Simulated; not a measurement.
**SiF₄: excitons and shallow donors from band masses and screening**

Level of theory: DFT PBE+D3(BJ), scalar-relativistic, plane waves, PAW.

Plane waves to 420 eV, a k mesh through Γ of 6×6×6 on the computed 5-atom cell and Gaussian smearing (0.02 eV); no spin polarisation.

Relaxed cell: I-43m, a = 5.515 Å, b = 5.515 Å, c = 5.515 Å, α = 90.00°, β = 90.00°, γ = 90.00°, 5 atoms in the primitive cell. Whether it is the stable form of this composition wasn't checked.

The calculation gives a Kohn–Sham gap of 7.79 eV, an electron mass of 0.68 mₑ and a hole mass of 3.68 mₑ (harmonic means over x, y, z and over the bands degenerate at each edge), and ε∞ = 1.77 (independent particles, mean of the diagonal).

Task: Estimate the binding energy and radius of a Wannier–Mott exciton and of a shallow donor, and say whether the hydrogenic model can hold.

Result: The reduced mass is μ = mₙmₕ/(mₙ + mₕ) = 0.574 mₑ, with mₙ and mₕ the band masses. With E_b = 13.606 eV × μ/ε² and a = 0.529 Å × ε/μ (μ in mₑ) the exciton has E_b = 2505 meV and a = 1.6 Å. For a donor μ is the electron mass: 2968 meV and 1.4 Å. The radius isn't large against the shortest lattice vector (4.78 Å), so the continuum picture is doubtful and the numbers are only a scale. In a polar crystal the ions screen too, so a state bound more weakly than an optical phonon feels the larger static constant, which lowers the energy and widens the orbit. The other way, the small Kohn–Sham gap and the missing local fields make ε∞ too large and the masses tend to be too light, which underbinds. The edges lie at different points of the zone, so the exciton is indirect.

Cost: 4 runs of about 2 core-minutes in all, on Arm Neoverse V1 (shared hosts).